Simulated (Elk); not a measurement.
# Density of states of HoZn

```cif
data_structure
_symmetry_space_group_name_H-M 'Pm-3m'
_symmetry_Int_Tables_number 221
_cell_length_a 3.5281
_cell_length_b 3.5281
_cell_length_c 3.5281
_cell_angle_alpha 90.000
_cell_angle_beta 90.000
_cell_angle_gamma 90.000
_cell_volume 43.92
loop_
_atom_site_label
_atom_site_type_symbol
_atom_site_symmetry_multiplicity
_atom_site_Wyckoff_symbol
_atom_site_fract_x
_atom_site_fract_y
_atom_site_fract_z
_atom_site_occupancy
Ho1 Ho 1 a 0.00000 0.00000 0.00000 1
Zn1 Zn 1 b 0.50000 0.50000 0.50000 1
```

The runs use the primitive cell with vectors (3.528, 0.000, 0.000), (0.000, 3.528, 0.000), (0.000, 0.000, 3.528) Å, to which the k mesh refers.

Structure from Materials Project entry mp-2249 (possibly hypothetical), not relaxed further.

Semilocal functionals without a Hubbard term describe localised f shells poorly; where the shell is localised, the real material differs.

Runs of this kind can end on a higher state of the open shell or of the magnetic order, so this needn't be the ground state of the method.

No spin–orbit coupling, which matters for the heavy atoms here.

Computed with DFT, PBE, all-electron APW+lo, Dirac cores, scalar-relativistic bands (Elk 11.2.3 with local patches).

Settings: a Γ-centred 9×9×9 k mesh, Fermi–Dirac smearing of 0.0544 eV, R·Kmax = 8 on the mean sphere radius, lmax = 10, spin-polarised from start moments Ho1 up, ending with a cell moment of 3.50 μB; no run of a second program bears this one out, and levels, gaps and moments can depend on Elk's basis and start.

States per eV and cell, averaged over 0.4 eV, from -5.9 to 3.9 eV, with energies (bin centres) from the Fermi level; empty bins are left out. The partial columns, the largest 4 alone, are parts inside the muffin-tin spheres by angular momentum, or the part between the spheres (interstitial), summed over atoms of an element and both spins.

```tsv
E (eV)	spin-up	spin-down	Ho f	interstitial	Ho d	Zn p
-5.8	0.15	0.14	0.00	0.14	0.00	0.01
-5.4	0.19	0.18	0.00	0.18	0.01	0.01
-5.0	0.24	0.23	0.00	0.22	0.01	0.01
-4.7	0.37	0.33	0.00	0.32	0.03	0.02
-4.3	0.61	0.58	0.01	0.52	0.08	0.02
-3.9	0.48	0.55	0.01	0.43	0.11	0.02
-3.5	0.19	0.22	0.02	0.17	0.05	0.01
-3.1	3.29	0.11	3.09	0.16	0.04	0.03
-2.7	4.76	0.12	4.54	0.18	0.03	0.04
-2.3	2.27	0.15	2.06	0.20	0.03	0.05
-2.0	6.72	0.21	6.43	0.28	0.05	0.07
-1.6	2.13	0.44	1.70	0.46	0.14	0.14
-1.2	0.89	0.96	0.23	0.83	0.29	0.28
-0.8	0.66	1.91	1.27	0.66	0.25	0.23
-0.4	0.49	4.51	3.99	0.52	0.21	0.17
0.0	0.66	5.15	4.48	0.69	0.30	0.21
0.4	0.88	1.42	0.72	0.76	0.48	0.20
0.7	0.59	2.68	2.19	0.49	0.41	0.09
1.1	0.26	5.12	4.49	0.40	0.34	0.07
1.5	0.74	0.85	0.50	0.44	0.46	0.08
1.9	1.24	0.80	0.09	0.76	0.82	0.15
2.3	0.87	1.30	0.09	0.79	0.87	0.20
2.7	0.90	0.88	0.05	0.63	0.75	0.22
3.1	0.71	0.87	0.04	0.57	0.65	0.19
3.4	0.76	0.69	0.03	0.52	0.59	0.13
3.8	0.94	0.65	0.03	0.53	0.79	0.07
```

Q: Which of the resolved shells contributes most within 0.3 eV of the Fermi level?

A: Ho f, with 70 % of all states there; Ho d follows with 7 %.

Q: Where is the centre of the filled Ho f states between -15 eV and the top of the filled states?

A: -1.75 eV from the Fermi level.

The Elk run behind this (2 atoms in its input) took 2.4 min on one thread (processor not recorded).
